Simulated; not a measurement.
**Donors, acceptors and traps in WSe₂ (P-6m2)**

Plane-wave DFT, PBE+D3(BJ), scalar-relativistic PAW potentials, cutoff 420 eV, no spin-orbit coupling; collinear spin where a cell may carry moments. Host WSe₂ (P-6m2)*, Kohn–Sham gap 1.25 eV. Supercells of the given numbers of host atoms, atoms relaxed at the host's cell, one site and start each; cells this small leave errors of tenths of an eV. Charged cells carry image-charge and alignment terms; levels count from the valence band top. A star marks a structure that wasn't matched here to a measured phase, so it may never have been made and needn't be stable; unstarred phases aren't always the most stable ones.

| defect | host atoms | levels between neighbouring charges (eV) |
| --- | --- | --- |
| As on a Se site (h) | 36 | (+1/0) under the valence top, (0/-1) 0.18 |
| Ta on a W site (a) | 36 | (+1/0) under the valence top, (0/-1) 0.19 |
| Te on a Se site (h) | 48 | (+1/0) under the valence top, (0/-1) over the conduction bottom |

Question: Which charge does each defect take with the Fermi level 0.1 eV inside either band edge, and what does it do to the carriers?

Answer: A charge q is lowest where E(q) + qE_F is least, so a level marks the Fermi energy at which two charges cost the same; where a level to a lower charge lies under the one before it, the charge between is skipped.
- As on a Se site (h): 0 near the valence top, -1 near the conduction bottom; acceptor with its level within 0.2 eV of the valence band or below it (partly filled band).
- Ta on a W site (a): 0 near the valence top, -1 near the conduction bottom; acceptor with its level within 0.2 eV of the valence band or below it (partly filled band).
- Te on a Se site (h): 0 near the valence top, 0 near the conduction bottom; neutral across this gap.

Where marked, a charge state leaves a partly filled band, of the host or of a defect level that is degenerate or spread by the small cell, so the level is doubtful. Only the charges computed compete, so others of either sign may be missing and a defect may be amphoteric. A level outside the gap means that the carrier costs less in a host band than on the defect. Shallow levels can't be resolved in cells this small, and a functional that widens the gap moves the band edges away from deep levels, so a level near an edge here may be deep in the real crystal.

Spin-orbit coupling, left out, matters for the members with heavy elements.

Cost: about 160 core-minutes for the runs cited, on Intel Xeon 6975P-C (Granite Rapids) (shared hosts).